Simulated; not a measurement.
Runs of the program on BiSe. The structure is cubic, space group Fm-3m (No. 225). Conventional cell: a = 5.990 Å, b = 5.990 Å, c = 5.990 Å, α = 90.00°, β = 90.00°, γ = 90.00°. Bi (site symmetry m-3m) has 6 Se at 3.00 Å as nearest neighbours. Se (site symmetry m-3m) is surrounded by 6 Bi at 3.00 Å. Measurements of this composition are mostly on another form, of space group No. 164.

```tsv
task	level	cutoff (eV)	pressure (GPa)	V0 of scaled cells (Å³/atom)	B0 (GPa)
band structure	PBEsol	198	2.6	-	-
equation of state	PBEsol	-	-	27.91	63
band structure	LDA	198	1.1	-	-
equation of state	LDA	-	-	(a)	(b)
```

Alike in all rows: potentials or basis all-electron LAPW, scalar-relativistic; no spin polarisation; cell as given; k mesh 8 × 8 × 8; smearing fermi-dirac 0.05 eV; basis error allowed 0.001 eV/atom.

Question: Estimate the missing entries.

Answer: (a) 27.28; (b) 67.

Runs at the PBE level aren't shown here.

Timing: 4 timed runs behind this (inputs of 2 atoms) took 8.2 to 41 s of wall time each, on one thread of Intel Xeon Platinum 8488C (Sapphire Rapids). The hosts were shared with other jobs. The program was a development build.
